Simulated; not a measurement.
SiO2 with Mn replacing Si — gradients and hyperfine constants around a point defect

Defect: Mn replacing Si, neutral cell, 48 atoms; a supercell of SiO2 (cristobalite type, P4_12_12) built from a COD entry, with the ions relaxed around the defect (PBE).

```yaml
crystal:
  lattice:
    - [-4.98200, 4.98200, 6.96300]
    - [4.98200, -4.98200, 6.96300]
    - [4.98200, 4.98200, -6.96300]
  atoms:
    - { symbol: Mn, position: [0.15746, 0.15746, 0.31492] }
    - { symbol: Si, position: [0.63846, 0.63846, 0.27692] }
    - { symbol: Si, position: [0.67196, 0.14666, 0.81317] }
    - { symbol: Si, position: [0.14122, 0.66651, 0.81317] }
    - { symbol: Si, position: [0.54257, 0.21584, 0.50661] }
    - { symbol: Si, position: [0.01475, 0.72370, 0.49624] }
    - { symbol: Si, position: [0.04828, 0.23361, 0.01551] }
    - { symbol: Si, position: [0.51382, 0.71895, 0.98270] }
    - { symbol: Si, position: [0.59528, 0.58912, 0.68783] }
    - { symbol: Si, position: [0.09255, 0.09871, 0.68783] }
    - { symbol: Si, position: [0.10704, 0.60704, 0.21407] }
    - { symbol: Si, position: [0.59462, 0.09462, 0.18925] }
    - { symbol: Si, position: [0.48149, 0.77254, 0.49624] }
    - { symbol: Si, position: [0.96404, 0.29077, 0.50661] }
    - { symbol: Si, position: [0.96723, 0.78189, 0.01551] }
    - { symbol: Si, position: [0.46888, 0.26375, 0.98270] }
    - { symbol: O, position: [0.18369, 0.21751, 0.18574] }
    - { symbol: O, position: [0.63726, 0.69492, 0.14787] }
    - { symbol: O, position: [0.66685, 0.19823, 0.67808] }
    - { symbol: O, position: [0.13122, 0.73513, 0.69063] }
    - { symbol: O, position: [0.60045, 0.40470, 0.57386] }
    - { symbol: O, position: [0.05348, 0.90500, 0.53758] }
    - { symbol: O, position: [0.10266, 0.42244, 0.08006] }
    - { symbol: O, position: [0.58344, 0.90737, 0.05351] }
    - { symbol: O, position: [0.78128, 0.72061, 0.83282] }
    - { symbol: O, position: [0.28405, 0.20135, 0.79645] }
    - { symbol: O, position: [0.29029, 0.73991, 0.34403] }
    - { symbol: O, position: [0.77848, 0.22708, 0.32192] }
    - { symbol: O, position: [0.58718, 0.76572, 0.41091] }
    - { symbol: O, position: [0.09402, 0.29399, 0.45195] }
    - { symbol: O, position: [0.09801, 0.78586, 0.96178] }
    - { symbol: O, position: [0.60339, 0.26140, 0.93318] }
    - { symbol: O, position: [0.48410, 0.63258, 0.53758] }
    - { symbol: O, position: [0.97341, 0.16915, 0.57386] }
    - { symbol: O, position: [0.97740, 0.65763, 0.08006] }
    - { symbol: O, position: [0.47007, 0.14614, 0.05351] }
    - { symbol: O, position: [0.51241, 0.59511, 0.79645] }
    - { symbol: O, position: [0.05154, 0.11221, 0.83282] }
    - { symbol: O, position: [0.05374, 0.60412, 0.34403] }
    - { symbol: O, position: [0.54344, 0.09484, 0.32192] }
    - { symbol: O, position: [0.35793, 0.15796, 0.45195] }
    - { symbol: O, position: [0.82373, 0.64518, 0.41091] }
    - { symbol: O, position: [0.86377, 0.17593, 0.96178] }
    - { symbol: O, position: [0.32979, 0.67179, 0.93318] }
    - { symbol: O, position: [0.51061, 0.45295, 0.14787] }
    - { symbol: O, position: [0.00205, 0.96823, 0.18574] }
    - { symbol: O, position: [0.01122, 0.47985, 0.67808] }
    - { symbol: O, position: [0.55940, 0.95549, 0.69063] }
```

Atoms are numbered from 1 in the order listed; like atoms form one site, named after its first atom.

The defect sits at fractional position (0.1575, 0.1575, 0.3149).

Level of theory: DFT, PBE, plane waves and PAW, scalar-relativistic, collinear spin, 420 eV cutoff, Γ-centred 3×3×3 k-points, Fermi–Dirac smearing 0.01 eV. Start moments as typed (μB): 3 on each Mn, none on the rest.

C_Q = eQV_zz/h, which is 24.18 MHz for Q = 1 b and V_zz = 10²¹ V/m²; η = (V_xx − V_yy)/V_zz.

Moments used: Q(55Mn) = 330.0 mb; Q(17O) = -25.58 mb. A dash for C_Q marks nuclei without such a moment.

A_iso = (2μ₀/3) g_e μB g_N μN ρ_s(0)/(2S h), the Fermi-contact part, from the all-electron spin density at the nucleus; none is given for heavy atoms that carry spin.

The last gradient column comes from a run on the pure host: its own cell of 12 atoms at the same lattice, PBE, 6×6×4 k-points, ions relaxed with PBE. Small differences can come from the two k-meshes.

Task: List the sites by distance from the defect with their parameters.

Result: The cell carries 3 unpaired electrons (S = 3/2).

```
site  atoms alike  distance (Å)  V_zz (10²¹ V/m²)     η  C_Q (MHz)  V_zz (η) in the pure host  m (μB)    A_iso (MHz)
  Mn            1          0.00              5.14  0.23       41.0            Si -0.38 (0.74)    2.22  -116.9 (55Mn)
 O30            2          1.76              6.99  0.29      -4.33                9.50 (0.18)    0.04    -18.5 (17O)
 O17            2          1.77              7.82  0.19      -4.84                9.50 (0.18)    0.05     -3.2 (17O)
 Si7            2          3.10              0.47  0.65          –               -0.38 (0.74)    0.00    -7.2 (29Si)
 Si5            2          3.19             -0.52  0.26          –               -0.38 (0.74)    0.01   -16.4 (29Si)
 O31            2          3.36              9.65  0.22      -5.97                9.50 (0.18)    0.00      0.0 (17O)
 O21            2          3.77              9.61  0.18      -5.94                9.50 (0.18)    0.00     -0.6 (17O)
 O28            2          3.85              9.40  0.17      -5.81                9.50 (0.18)    0.00     -1.4 (17O)
 O26            2          4.07              9.52  0.23      -5.89                9.50 (0.18)    0.00      0.0 (17O)
 O29            2          5.84              9.33  0.23      -5.77                9.50 (0.18)    0.00      0.0 (17O)
 Si2            1          6.78              0.22  0.29          –               -0.38 (0.74)    0.00     0.0 (29Si)
```

The nearest sites are listed, then the nearest (where missing) and the farthest of each element: 11 of 26 sites, with |V_zz| up to 9.80 on the others.

Against the pure host, among the host's own atoms, the gradient tensor moves most on O30 at 1.76 Å, by 3.75 along its most changed direction (V_zz from 9.50 to 6.99); on Si2, the farthest listed (6.78 Å), it moves by 0.37. On Si7 and Si2 the largest value lies along another axis than in the host, so the two V_zz can't be compared directly.

The impurity has 4 O at 1.76–1.77 Å.

The defect repeats with the cell of 48 atoms, so it feels its images. O29 and Si2 lie about as near to a second image as to the first, so V_zz and η there (zeros too) aren't those beside a lone defect. The relaxation keeps the site symmetry 2 of the start, so the impurity can move only along its axis; a start off the site could end lower. With a gap of 0.7 eV on this mesh, small gradients can still move by 0.1 × 10²¹ V/m² or more as the k-mesh gets denser. Semilocal functionals spread defect spins too far and underestimate core polarisation. Measured constants also hold orbital terms, which on transition-metal ions can be as large as the contact part and opposite in sign.

Time and hardware: of two timed runs behind this (inputs of 12 to 48 atoms), the shorter took 83 s of wall time and the longer 12 min, on 1 to 4 threads of AMD EPYC 9R14 (Zen 4) or Arm Neoverse V2. Launch command of the longer: `dft run input.yaml --threads 4 --pin off --max-ram 10240MiB --backend cpu --events-out ev --progress --plain --runs-dir out`. The machines were shared, so the times are rough. The program was a development build.
